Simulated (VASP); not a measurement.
# CuO (Tenorite) under changes of volume

One of the cells (10.756 Å³/atom); the others are scaled copies at fixed shape and fractional positions:

```
Cu O
1.0
     2.09629   -1.98914    0.16058
     2.09629    1.98914    0.16058
    -0.41434    0.00000    5.12712
Cu O
2 2
Direct
  0.49404 0.99420 0.50187
  0.99420 0.49404 0.00187
  0.49307 0.49570 0.75183
  0.49570 0.49307 0.25183
```

| Quantity | Value |
| --- | --- |
| Program | VASP 6.6.1 |
| Functional | r2SCAN |
| Potentials or basis | VASP PAW PBE potentials, release 64 (Cu, O) |
| Cutoff | 520 eV |
| k mesh | 8 × 8 × 4 |
| Occupations | fermi-dirac, width 0.05 eV |
| Spin | no spin polarisation |

```tsv
volume (Å³/atom)	energy over the lowest point (meV/atom)	pressure (GPa)	largest force (eV/Å)
10.325	?	?	?
10.541	2.97	3.8	0.008
10.756	0.00	0.1	0.005
10.971	1.76	-3.2	0.009
11.186	7.74	-6.1	0.013
```

What does the run at 10.325 Å³/atom give?

Energy over the lowest point 11.23 meV/atom; pressure 8.0 GPa; largest force 0.012 eV/Å.

Worked out: A Birch-Murnaghan fit of order 2 (a polynomial in V^(-2/3)) to the other rows has its minimum at 10.78 Å³/atom with B0 = V·E''(V) = 173 GPa at fixed shape and positions, which overstates the stiffness. It gives 11.17 meV/atom at 10.325 Å³/atom, against the run's 11.23, and -dE/dV = 8.2 GPa, against 8.0.

Energies are extrapolated to zero smearing.

Caveats: the PAW data sets were made with another functional, which shifts forces and pressure a little; the run has no spin polarisation.

Time and hardware: 5 timed runs behind this (r2SCAN equation of state; inputs of 4 atoms) took 60 to 67 s of wall time each (median 61 s), on 2 MPI ranks of Intel Xeon 6975P-C (Granite Rapids). Launch command: `mpirun -np 2 vasp_std > vasp.out`. The hosts were shared with other jobs, which can slow a run.
